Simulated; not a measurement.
# LaP: the cell at several levels of theory

An exercise on one series of results from a longer session: the logs are not shown, and one member is left open.

Program: an electronic-structure code. PAW datasets, plane waves, zero pressure. Computed at 0 K without zero-point motion; spin polarisation is off.

**Starting point**

It is cubic, Fm-3m (No. 225); conventional cell a = 6.025 Å, 27.34 Å³ an atom. Near La stand 6 P at 3.01 Å; near P stand 6 La at 3.01 Å.

The structure in full:

```
La P
1.0
     0.00000    3.01250    3.01250
     3.01250    0.00000    3.01250
     3.01250    3.01250    0.00000
La P
1 1
Direct
  0.00000 0.00000 0.00000
  0.50000 0.50000 0.50000
```

Set-up of the first run:

The input, input.yaml:

```yaml
crystal:
  lattice:
    - [0.0, 3.0125, 3.0125]
    - [3.0125, 0.0, 3.0125]
    - [3.0125, 3.0125, 0.0]
  atoms:
    - { symbol: La, position: [0.0, 0.0, 0.0] }
    - { symbol: P, position: [0.5, 0.5, 0.5] }
kpoints:
  mp_grid: { grid: [6, 6, 6] }
hamiltonian:
  xc: pbe
scf:
  occupations: { method: fermi_dirac, width: 0.02 }
relax:
  f_tol: 0.005
  cell: {}
```

Launch:

```console
dft run input.yaml --threads 2 --pin off --max-ram 2211MiB --backend cpu --events-out ev --progress --plain --runs-dir out
```

Steps of the session up to this table: Relaxing with PBE; r2SCAN: cell and atoms; PBEsol: cell and atoms; LDA: cell and atoms; HSE06: cell and atoms.

One table of the session follows, with a row left open; its other results are not shown here.

| level | a (Å) | volume (Å³/atom) |
| --- | --- | --- |
| PBE | ? | ? |
| r2SCAN | 6.075 | 28.024 |
| PBEsol | 5.983 | 26.765 |
| LDA | 5.943 | 26.239 |
| HSE06 | 6.061 | 27.827 |

Estimate the missing values for PBE.

As computed: a (Å): 6.055; volume (Å³/atom): 27.746. In the column «a (Å)» it lies between PBEsol (5.983) and HSE06 (6.061).

What this shows: The first relaxation changed the volume by +1.5 % from the start. The volume runs from LDA (least) to r2SCAN (most), a spread of 6.8 %, or 2.2 % in length if all axes shared it alike. LDA's volume lies 5.4 % below PBE's. The meshes differ: PBE 6×6×6, r2SCAN 6×6×6, PBEsol 6×6×6, LDA 6×6×6, HSE06 4×4×4.

Wall-clock times with 2 atoms in the input: PBE relaxation, 1.9 s; LDA relaxation, 2.3 s; PBEsol relaxation, 2.4 s; r2SCAN relaxation, 5.3 s; HSE06 relaxation, 36 s. They ran on 2 threads of Arm Neoverse V1. This isn't a like-for-like benchmark. The hosts were shared, so the times are rough. The program was a development build.
